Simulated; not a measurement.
# FePt3 (Pm-3m): exchange couplings and spin waves

Aim: map the magnet FePt3 (Pm-3m) on a Heisenberg model by the force theorem, and read spin waves, ordering temperature and anisotropy.

Computed with an electronic-structure code (DFT PBEsol, scalar-relativistic, plane waves, PAW, unless a step's input says otherwise).

### 1 The structure to begin with

It takes space group Pm-3m (No. 221, cubic). Conventional cell: a = 3.864 Å, b = 3.864 Å, c = 3.864 Å, α = 90.00°, β = 90.00°, γ = 90.00°. Fe (site symmetry m-3m) is surrounded by 12 Pt at 2.73 Å. Pt (site symmetry 4/mmm) is surrounded by 4 Fe at 2.73 Å and 8 Pt at 2.73 Å.

As a file:

```
CELL_PARAMETERS angstrom
3.86400 0.00000 0.00000
0.00000 3.86400 0.00000
0.00000 0.00000 3.86400
ATOMIC_POSITIONS crystal
Fe 0.00000 0.00000 0.00000
Pt 0.00000 0.50000 0.50000
Pt 0.50000 0.00000 0.50000
Pt 0.50000 0.50000 0.00000
```

The cell is the deposited one, not relaxed. At PBEsol, an earlier run found -1.11 GPa for this cell of 14.423 Å³/atom (10×10×10 mesh), a metal on this mesh, moments in the atoms' spheres Fe 3.26; Pt 0.36 μB.

### 2 Exchange couplings, spin waves and anisotropy by the force theorem

input.yaml reads:

```yaml
crystal:
  lattice:
    - [3.8639991841, 0.0, 0.0]
    - [0.0, 3.8639991841, 0.0]
    - [0.0, 0.0, 3.8639991841]
  atoms:
    - { symbol: Fe, position: [0.0, 0.0, 0.0], spin: 3.58 }
    - { symbol: Pt, position: [0.0, 0.5, 0.5] }
    - { symbol: Pt, position: [0.5, 0.0, 0.5] }
    - { symbol: Pt, position: [0.5, 0.5, 0.0] }
basis:
  ecutwfc: 420
  ecutrho_ratio: 4
kpoints:
  mp_grid: { grid: [8, 8, 8] }
  band_path:
    path:
      - [[0.0, 0.0, 0.0], [0.0, 0.5, 0.0], [0.5, 0.5, 0.0], [0.0, 0.0, 0.0], [0.5, 0.5, 0.5], [0.0, 0.5, 0.0]]
      - [[0.5, 0.5, 0.5], [0.5, 0.5, 0.0]]
    npoints: 6
hamiltonian:
  xc: pbesol
scf:
  occupations: { method: gaussian, width: 0.05 }
  lower_state_search: "off"
output:
  forces: true
  stress: true
  eigenvalues: true
  populations: true
  eigenstates:
    nscf_kmesh: { grid: [8, 8, 8] }
    top_band: c74
    exchange_couplings: { magnetic: [{ site: 0 }] }
    magnetocrystalline_anisotropy: {}
magnetization:
  spin_polarized: true
checkpoint:
  read: start.run
  write: ck
  compress: false
  write_wavefunctions: false
  write_every: 100000
```

It reads its starting density from start.run, saved by an earlier run on this cell.

Started as:

```bash
$ dft run input.yaml --threads 4 --pin off --max-ram 9216MiB --backend cpu --events-out ev --progress --plain --runs-dir out
```

The program printed:

```text
Warning: checkpoint.read: spin seed differs: saved d3fd27fb51a7…, current bae43205adb7…; the loaded state replaces the seed-built initial guess (but the starting_ns of a DFT+U solve that opens without the state's occupation matrices), so the run may converge into the producing seed's basin, or, where the symmetry group that follows from this deck's starting moments and starting_ns does not hold the saved magnetisation, lose that magnetisation at its first build. Where atoms have moved since the state was saved, this difference can also decide whether moments are moved with them. A self-consistent run of this deck without the state starts from its starting moments and, under a DFT+U term, its starting_ns
Warning: RAYON_NUM_THREADS=4 ignored (pool sized by the plan → 4); use --threads N
Engine: dft, x86_64-unknown-linux-gnu
Pseudopotentials: kind: paw
Pseudopotential: Fe, paw, valence charge 16, recommended cutoff 420 eV (normal), Fe.paw
Pseudopotential: Pt, paw, valence charge 18, recommended cutoff 420 eV (normal), Pt.paw
Functional definition: PBEsol
  exchange = pbesol_x
  correlation = pbesol_c
Crystal: 4 atoms, lattice volume = 57.691 Å³
Basis set: ecut = 420 eV, 1141 PW (Γ), exchange–correlation on 54×54×54 points (8 copies of the dense FFT grid, shifted against one another)
Bands: 45, of which v1, the nominal top of the filled ones, is band 35 counted from 1 (34 counted from 0)
Symmetry: 48 space group operations
Space group: Pm-3m (ITA 221), of the structure as read, at distance tolerance 3.9e-5 Å
Magnetic group: BNS 221.92 (UNI 1594), of the structure as read, at distance tolerance 3.9e-5 Å
k-points: 35 of 512
Non-local potential: Fe, projectors of the file, l = 0: 3, l = 1: 2, l = 2: 3, l = 3: 1
Non-local potential: Pt, projectors of the file, l = 0: 3, l = 1: 2, l = 2: 2, l = 3: 1
PAW form: soft (Blöchl's): semilocal exchange-correlation on the pseudo side does not see the compensation charge
PAW frozen core: Fe, regenerated for the run's functional, and the local potential with it (the file was generated under x = pbe(κ = 0.804, μ = 0.2195149727645171), c = pbe(β = 0.06672455060314922))
PAW frozen core: Pt, regenerated for the run's functional, and the local potential with it (the file was generated under x = pbe(κ = 0.804, μ = 0.2195149727645171), c = pbe(β = 0.06672455060314922))
PAW one-centre angular grid: Fe, 590 points (default); XC on 64 Gauss nodes
PAW one-centre angular grid: Pt, 590 points (default); XC on 64 Gauss nodes
Initial density: read from a saved state, or passed on in memory by an earlier SCF of this step, an earlier step, the calling program or the single point that the run made first
Stability of the state it starts from, as read at its close in the collinear treatment: not read negative (Ritz values of 1 − χ₀K, real part plus size of imaginary part, from 0.81 to 0.85, by its mixing steps under the symmetry group of the SCF that read it); its run was given moments
Starting moments: Σ|m| = 3.58 μB on 1 of 4 sites; this step starts from the density that it was given
Initial wavefunctions: pseudopotential atomic-orbital guess
Functional: x = pbesol(κ = 0.804, μ = 0.12345679012345678), c = pbesol(β = 0.046)
iter 1 solved again at ethr=1.25e-5 eV; its pass at ethr=3.10e-3 eV (dr2=8.72e-3 eV) is discarded
SCF iter   1: F=—  HF=-41601.000935 eV  |F-HF|=—  |Δ(HF+E_count)|=         —  Δρ=3.71e-3 (↑1.45e-3 ↓3.71e-3)  dr2=8.29e-3  dr2_m=2.79e-3  M=4.190 μB ∫|m|=4.343 μB  β_m=0.30  ethr=1.25e-5  ⟨swp⟩=2.1  Hψ=16038  notcnv=0
preconditioner: auto → Kerker (q_TF=auto, 2.818 Å⁻¹)  [metal: Δε(μ)=0.009 eV  Ē_g=9.449 eV  σ=0.050 eV  W_gap=0.11  n_scr=26 (ndim 8)  ℏωp=30.1 eV  f_vac=0.000  D(μ)=5.70/eV (n_scr^D=80)]
spin=Collinear: Kerker preconditioning applied to the charge; magnetization (m = ρ↑ − ρ↓) channel mixes plain (no charge-response kernel on spin).
SCF iter   2: F=—  HF=-41601.001558 eV  |F-HF|=—  |Δ(HF+E_count)|=   6.22e-4  Δρ=3.98e-3 (↑1.50e-3 ↓3.98e-3)  dr2=1.85e-2  dr2_m=9.57e-4  M=4.244 μB ∫|m|=4.395 μB  β_m=0.23  ethr=1.18e-5  ⟨swp⟩=2.0  Hψ=3891  notcnv=0
SCF iter   3: F=—  HF=-41601.000829 eV  |F-HF|=—  |Δ(HF+E_count)|=   7.29e-4  Δρ=1.76e-3 (↑9.78e-4 ↓1.76e-3)  dr2=1.35e-3  dr2_m=8.59e-4  M=4.197 μB ∫|m|=4.350 μB  β_m=0.09  ethr=1.18e-5  ⟨swp⟩=1.8  Hψ=3387  notcnv=0
SCF iter   4: F=—  HF=-41601.000815 eV  |F-HF|=—  |Δ(HF+E_count)|=   1.39e-5  Δρ=8.76e-4 (↑8.76e-4 ↓7.79e-4)  dr2=5.71e-5  dr2_m=3.37e-4  M=4.204 μB ∫|m|=4.356 μB  β_m=0.17  ethr=1.93e-6  ⟨swp⟩=1.4  Hψ=3222  notcnv=0
SCF iter   5: F=—  HF=-41601.000896 eV  |F-HF|=—  |Δ(HF+E_count)|=   8.12e-5  Δρ=2.96e-4 (↑2.96e-4 ↓2.80e-4)  dr2=1.35e-5  dr2_m=3.91e-5  M=4.196 μB ∫|m|=4.347 μB  β_m=0.30  ethr=8.15e-8  ⟨swp⟩=2.1  Hψ=4893  notcnv=0
SCF iter   6: F=—  HF=-41601.000910 eV  |F-HF|=—  |Δ(HF+E_count)|=   1.35e-5  Δρ=9.55e-5 (↑8.78e-5 ↓9.55e-5)  dr2=1.93e-6  dr2_m=4.11e-6  M=4.191 μB ∫|m|=4.342 μB  β_m=0.65  ethr=1.93e-8  ⟨swp⟩=2.0  Hψ=4797  notcnv=0
SCF iter   7: F=—  HF=-41601.000912 eV  |F-HF|=—  |Δ(HF+E_count)|=   2.59e-6  Δρ=5.17e-5 (↑5.17e-5 ↓3.36e-5)  dr2=2.31e-6  dr2_m=3.19e-7  M=4.190 μB ∫|m|=4.340 μB  β_m=0.82  ethr=2.76e-9  ⟨swp⟩=2.0  Hψ=5386  notcnv=0
SCF iter   8: F=—  HF=-41601.000912 eV  |F-HF|=—  |Δ(HF+E_count)|=   1.18e-7  Δρ=2.13e-5 (↑2.13e-5 ↓1.35e-5)  dr2=1.85e-7  dr2_m=1.26e-7  M=4.190 μB ∫|m|=4.340 μB  β_m=0.91  ethr=2.76e-9  ⟨swp⟩=1.8  Hψ=4242  notcnv=0
SCF iter   9: F=—  HF=-41601.000912 eV  |F-HF|=—  |Δ(HF+E_count)|=   4.63e-8  Δρ=1.83e-5 (↑5.09e-6 ↓1.83e-5)  dr2=3.50e-7  dr2_m=3.98e-8  M=4.190 μB ∫|m|=4.340 μB  β_m=0.91  ethr=1.43e-10  ⟨swp⟩=3.8  Hψ=9743  notcnv=0
SCF iter  10: F=-41601.000912 eV  HF=-41601.000912 eV  |F-HF|=5.34e-8  |Δ(HF+E_count)|=   1.19e-8  Δρ=7.04e-6 (↑2.42e-6 ↓7.04e-6)  dr2=5.62e-8  dr2_m=4.65e-9  M=4.190 μB ∫|m|=4.340 μB  ethr=1.43e-10  ⟨swp⟩=1.8  Hψ=7137  notcnv=0
SCF 1 converged in 10 iterations: F = -41601.000912 eV  dr2 = 5.62e-8
NSCF: frozen V_eff on 38 k-points
NSCF: frozen V_eff on 35 k-points
Magnetocrystalline anisotropy: 0 of 35 k-points coupled
Magnetocrystalline anisotropy: 35 of 35 k-points coupled
WARN: output.eigenstates.magnetocrystalline_anisotropy: its error can be most of it. The directions' energies differ by 8.38e-6 eV, and taking the induced magnetisation to first order in the spin–orbit coupling leaves an estimated error of 1.63e-5 eV. Compare self-consistent runs with magnetization.spin_orbit
Exchange couplings: 0 of 2 parts done
Exchange couplings: 1 of 2 parts done
Exchange couplings: 0 of 3 parts done
Exchange couplings: 1 of 3 parts done
Exchange couplings: 2 of 3 parts done
SCF converged after 10 iterations
Magnetization: 4.1901 μB (37.0950 up, 32.9050 down)
Absolute magnetization: 4.3407 μB (∫|ρ↑−ρ↓|, with the PAW one-centre terms)
Spin contamination: 0.1106 ħ² per cell (⟨S²⟩ above its minimum at these occupations)
Per-site moments (μB) at R_I (Å): [(3.235103102896663, 1.1270572605502636), (0.3318768560779536, 1.1270572605502636), (0.33187685607795353, 1.1270572605502636), (0.3318768560779536, 1.1270572605502636)]
Free energy (F): -41601.000912 eV
Harris-Foulkes:  -41601.000912 eV  (|F-HF|=5.34e-8)
Internal energy: -41600.993826 eV  (E = F + TS)
E sigma→0 (E₀):  -41600.997369 eV
Entropy (-TS):   -0.007086 eV (-1.771 meV/atom)
Fermi energy:    22.167186 eV
--- Per-component energies (eV) ---
  E_band       = -634.190495
  E_kinetic    = 2259.249260
  E_local      = -6570.553176  (includes V_loc(G=0)·N_el)
  E_nonlocal   = 832.778882
  E_hartree    = 2537.880783
  E_xc         = -897.753838
  E_vxc        = -1058.122410  (∫ρ·V_xc dr)
  E_paw        = -29285.842680  (= ΣΔE_a)
  E_vpaw       = -1173.311678  (= ΣTr[D̂ρ^β])
  E_aug_tail   = 0.001422  (compensation charges beyond the density's cutoff)
  E_ewald      = -10477.794624
  E_core_change = 1.040145  (= ΣΔE_core)
  E_smearing   = -0.007086  (= −TS)
  E_closure    = -0.000000  (closes the sum)
  Σ components = -41601.000912   (vs F -41601.000912, Δ=0.00e0)
--- Forces (eV/Å), atoms counted from 1 ---
  atom   1  Fe     0.00000000    -0.00000000    -0.00000000
  atom   2  Pt     0.00000000     0.00000000     0.00000000
  atom   3  Pt    -0.00000000    -0.00000000    -0.00000000
  atom   4  Pt     0.00000000    -0.00000000     0.00000000
  max |Σ_I F_I| component: 4.21e-29 eV/Å
--- Stress (GPa, compression-positive) ---
       -1.228717       0.000000      -0.000000
       -0.000000      -1.228717       0.000000
        0.000000       0.000000      -1.228717
  P = ⅓ Tr σ = -1.2287 GPa (-12.287 kbar)
--- Band table (eV; the first three rows and the last of 70) ---
  k-point 0 ↑: bands = ["-76.6803", "-76.6390", "-76.6390", "-67.1578", "-33.3239", "-33.3239", "-33.3239", "-31.0613", "-31.0613", "-31.0613", "-30.8157", "-30.8157", "-30.8157", "-30.6896", "-30.6896", "-30.6896", "11.8422", "14.6400", "15.2866", "15.2866", "15.5067", "15.5067", "15.5067", "18.2316", "18.2316", "18.2316", "19.7144", "19.7144", "21.1294", "21.1294", "21.1294", "21.2811", "21.2811", "22.0861", "22.5710", "22.5710", "22.5710", "23.5795", "23.5795", "23.5795", "30.4911", "30.4911", "31.7535", "32.8467", "32.8467"]
  k-point 1 ↑: bands = ["-76.6789", "-76.6404", "-76.6390", "-67.1578", "-33.3236", "-33.3236", "-33.3235", "-31.0537", "-31.0537", "-31.0484", "-30.8179", "-30.8179", "-30.8162", "-30.7049", "-30.6956", "-30.6956", "12.0497", "14.7753", "15.3493", "15.4461", "15.5833", "15.6289", "15.6289", "18.1197", "18.3175", "18.3175", "19.6136", "19.7429", "20.6489", "20.6489", "21.0580", "21.1196", "21.2328", "21.8470", "21.8470", "21.8982", "22.5715", "22.6698", "24.6783", "24.6783", "30.3917", "30.4757", "32.3843", "32.9414", "32.9414"]
  k-point 2 ↑: bands = ["-76.6751", "-76.6443", "-76.6390", "-67.1578", "-33.3228", "-33.3228", "-33.3224", "-31.0337", "-31.0337", "-31.0111", "-30.8248", "-30.8248", "-30.8177", "-30.7481", "-30.7102", "-30.7102", "12.6464", "15.1238", "15.4988", "15.8009", "15.8856", "15.9909", "15.9909", "17.8167", "18.5730", "18.5730", "19.3422", "19.5726", "19.5726", "19.8178", "20.4371", "20.9782", "21.0232", "21.0710", "21.0710", "21.0983", "21.4628", "22.5728", "26.3137", "26.3137", "29.8309", "30.1423", "32.4712", "32.4712", "32.9707"]
  k-point 34 ↓: bands = ["-76.4546", "-76.4546", "-76.4546", "-63.5013", "-30.9760", "-30.7817", "-30.7817", "-30.7817", "-30.4966", "-30.4966", "-30.4439", "-30.4439", "-30.4439", "-29.7262", "-29.7262", "-29.7262", "15.1166", "15.1166", "15.1166", "15.1219", "18.1413", "18.1413", "18.1413", "19.0584", "19.0584", "19.0584", "19.8056", "19.8056", "21.3567", "21.3567", "21.3567", "21.5181", "22.3559", "22.3559", "22.3559", "22.9712", "22.9712", "22.9712", "23.1607", "23.1607", "27.8162", "27.8162", "27.8162", "29.6436", "36.8017"]
--- Löwdin populations: 4 sites ---
  site symbol       q [e]    m [muB]
     0     Fe     15.4318     3.1891
     1     Pt     17.9513     0.3574
     2     Pt     17.9513     0.3574
     3     Pt     17.9513     0.3574
  spilling = 0.010205 (of n_electrons = 70.000000)
```

It took 3.7 min on 4 threads of Intel Xeon at 2.50GHz (Skylake/Cascade Lake), shared host; peak memory 1.6 GiB.

Read off: volume 14.423 Å³/atom, pressure -1.23 GPa, no gap, moments in the atoms' spheres Fe 3.24; Pt 0.33 μB.

The couplings, shell by shell. The energy is minus the sum of J e_i·e_j over ordered pairs of unit vectors, so each pair counts twice and positive J favours parallel moments:

```csv
atom,partner,distance (Å),neighbours,J (meV)
Fe1,Fe1,3.86,6,-0.252
Fe1,Fe1,5.46,12,-7.664
Fe1,Fe1,6.69,8,4.477
Fe1,Fe1,7.73,6,-0.744
Fe1,Fe1,8.64,24,-0.373
Fe1,Fe1,9.46,24,0.519
Fe1,Fe1,10.93,12,-0.320
Fe1,Fe1,11.59,6,0.381
Fe1,Fe1,11.59,24,-0.054
Fe1,Fe1,12.22,24,0.749
Fe1,Fe1,12.81,24,-0.307
Fe1,Fe1,13.38,8,0.269
Fe1,Fe1,13.93,24,0.110
Fe1,Fe1,14.46,48,-0.085
```

Spin-wave energies at the named points (meV):

```
point   modes
    Γ    0.00
    X  -14.82
    M  -76.70
    Γ    0.00
    R   46.62
    X  -14.82
    R   46.62
    M  -76.70
```

Anisotropy by the force theorem, counted from the first direction:

```csv
direction,energy (meV/cell),spread over meshes (meV/cell)
"(0.00, 0.00, 1.00)",0.0000,0.000
"(0.71, 0.71, 0.00)",-0.0084,4.164
"(0.58, 0.58, 0.58)",-0.0020,2.805
```

### 3 Summary of results

```
                       quantity                                 value
                strongest shell  Fe–Fe at 5.46 Å, J = -7.664 meV × 12
  highest spin wave on the path                              46.6 meV
mean-field ordering temperature       502 K at q = (0.00, 0.38, 0.38)
                     anisotropy                          not resolved
```

**Reading.** The shell that weighs most is Fe–Fe at 5.46 Å and favours opposed moments. A spin-wave branch goes negative, so this collinear order is unstable against turning the moments. Mean-field theory leaves out fluctuations and tends to put the ordering too high. The program gives no random-phase temperature (state not lowest). The couplings belong to the order typed, which need not be the compound's real one. The anisotropy, 0.0084 meV per cell, is smaller than its spread over meshes, so no easy axis is named. Spin–orbit coupling enters the anisotropy alone, not the self-consistent state or the couplings.
